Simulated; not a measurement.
## SrSnO3: strain energy, fitted

SrSnO3, Pm-3m, a = 4.107 Å. The structure is a Materials Project entry; whether it is the stable form wasn't checked. The program: PBE, PAW, 420 eV, Γ-centred 8×8×8 mesh on 5 atoms, Gaussian smearing 0.02 eV; no spin polarisation. Series: strain along c alone, the other axes held, atoms fixed by symmetry; x is the strain in per cent. y is the free energy over the unstrained cell, V0 = 13.857 Å³/atom.

| x (%) | y (meV/atom) |
| --- | --- |
| -3.0 | ? |
| -2.0 | 5.09 |
| -1.0 | 1.24 |
| 0.0 | 0.00 |
| 1.0 | 1.21 |
| 2.0 | 4.53 |
| 3.0 | 9.78 |

Task: Fit y = c2 x² + c3 x³ to the other rows, turn c2 into a modulus, and predict the missing energy.

Result: Least squares on the rows shown. y = 1.200 x² − 0.03741 x³. In eV per unit strain² c2 is 12.00; this is C33 with relaxed ions (E = ½ C33 V0 ε²): 2 × 12.00 × 160.2 / (13.857) = 277 GPa. At x = -3.0 the fit asked for gives 11.81 meV/atom. The run gave 11.93 meV/atom, so the fit is 0.12 meV/atom too low, a small miss on the scale of the series.

Symmetry holds off the tilts and polar distortions that many cubic perovskites undergo.

Cost: 7 runs of about 0.62 core-minutes in all, on Intel Xeon Platinum 8488C (Sapphire Rapids) (shared hosts).